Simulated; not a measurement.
The system is BaPbO3.

```
Pb Ba O
1.0
     4.36222    0.00000    0.00000
     0.00000    4.36222    0.00000
     0.00000    0.00000    4.36222
Pb Ba O
1 1 3
Cartesian
  0.0000 0.0000 0.0000
  2.1811 2.1811 2.1811
  2.1811 0.0000 0.0000
  0.0000 0.0000 2.1811
  0.0000 2.1811 0.0000
```

The cell comes from a database or a generator and needn't be the stable form of this composition.

* Program: an electronic-structure code
* Task: single point
* Functional: PBEsol
* Potentials or basis: built-in PAW
* Cutoff: 420 eV (not typed: the program's choice for these potentials)
* k mesh: 6 × 6 × 6
* Occupations: fermi-dirac, width 0.05 eV
* Spin: no spin polarisation

On this cell: pressure -5.5 GPa; largest force zero by symmetry; band gap on the k mesh none (metal or under the smearing width).

The same run follows on a disturbed copy (atoms moved at random, drawn with an rms of 0.05 Å):

```
Pb Ba O
1.0
     4.36222    0.00000    0.00000
     0.00000    4.36222    0.00000
     0.00000    0.00000    4.36222
Pb Ba O
1 1 3
Direct
  0.00201 0.00386 0.99666
  0.51332 0.50921 0.50014
  0.49333 0.99805 0.99093
  0.00976 0.99956 0.49725
  0.00121 0.49151 0.00222
```

Question: What changes?

Answer: The energy (extrapolated to zero smearing) moves by +6.5 meV/atom; pressure -5.2 GPa; largest force 0.686 eV/Å; band gap on the k mesh none (metal or under the smearing width).

Forces in eV/Å, atoms in the order of the input:
```
Pb  -0.261 -0.478  0.059
Ba  -0.112 -0.030 -0.018
O    0.586 -0.084 -0.001
O   -0.112 -0.086 -0.026
O   -0.101  0.678 -0.014
```

Stress tensor (GPa, compression positive):
```
-5.23 -0.01  0.02
-0.01 -4.95  0.03
 0.02  0.03 -5.37
```

Caveats: the PAW data sets come from PBE, with cores solved anew for the run's functional, which leaves a small shift of forces and pressure.

Of two timed runs behind this (PBEsol single point; inputs of 5 atoms), the shorter needed 4 s of wall time and the longer 23 s, on one thread of Intel Xeon at 2.3 GHz. Launch command: `dft run input.yaml --threads 1 --pin off --max-ram 3584MiB --backend cpu --events-out ev --progress --plain --runs-dir out`. The hosts were shared, so the times are rough. The program was a development build.
